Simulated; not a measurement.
# LiCuO2: the cost of one run

Method: DFT PBEsol+U (U = 5 eV, J = 0.7 eV on Cu d), plane waves, PAW.

## 1. The structure to begin with

It takes space group C2/m (No. 12, monoclinic). Conventional cell: a = 5.706 Å, b = 2.697 Å, c = 5.512 Å, α = 90.00°, β = 119.43°, γ = 90.00°. Cu (site symmetry 2/m) is surrounded by 4 O at 1.83 Å. Around Li (site symmetry 2/m) lie 6 O at 2.11 to 2.12 Å. O (site symmetry m) is surrounded by 2 Cu at 1.83 Å and 3 Li at 2.11 to 2.12 Å.

Structure file:

```cif
data_structure
_symmetry_space_group_name_H-M 'C2/m'
_symmetry_Int_Tables_number 12
_cell_length_a 5.7058
_cell_length_b 2.6971
_cell_length_c 5.5119
_cell_angle_alpha 90.000
_cell_angle_beta 119.433
_cell_angle_gamma 90.000
_cell_volume 73.88
loop_
_atom_site_label
_atom_site_type_symbol
_atom_site_symmetry_multiplicity
_atom_site_Wyckoff_symbol
_atom_site_fract_x
_atom_site_fract_y
_atom_site_fract_z
_atom_site_occupancy
Cu1 Cu 2 a 0.00000 0.00000 0.00000 1
Li1 Li 2 c 0.00000 0.00000 0.50000 1
O1 O 4 i 0.92472 0.50000 0.74786 1
```

Magnetic order typed: ferromagnetic.

## 2. From atoms, symmetry kept, no search

input.yaml reads:

```yaml
crystal:
  lattice:
    - [2.85290778, -1.34857274, 0.0]
    - [2.85290778, 1.34857274, 0.0]
    - [-2.70862248, 0.0, 4.80049446]
  atoms:
    - { symbol: Cu, position: [0.0, 0.0, 0.0], spin: 2.0 }
    - { symbol: Li, position: [0.0, 0.0, 0.5] }
    - { symbol: O, position: [0.42472295, 0.42472295, 0.7478558] }
    - { symbol: O, position: [0.57527705, 0.57527705, 0.2521442] }
basis:
  ecutwfc: 420
  ecutrho_ratio: 4
kpoints:
  mp_grid: { grid: [8, 8, 4] }
hamiltonian:
  xc: pbesol
  hubbard: { sites: [{ site: 0, l: d, u: 5.0, j: 0.7 }] }
scf:
  occupations: { method: gaussian, width: 0.05 }
  lower_state_search: "off"
  max_iter: 150
output:
  forces: true
  stress: true
  eigenvalues: true
  populations: true
  hubbard: { sites: [{ site: 0, l: d }] }
magnetization:
  spin_polarized: true
```

Started as:

```bash
dft run input.yaml --threads 2 --pin off --max-ram 3072MiB --backend cpu --events-out ev --progress --plain --runs-dir out
```

**Question.** How long does this run take on 2 threads of Arm Neoverse N1, shared host, and how much memory does it need?

About 16 s, with a peak of 0.42 GiB.
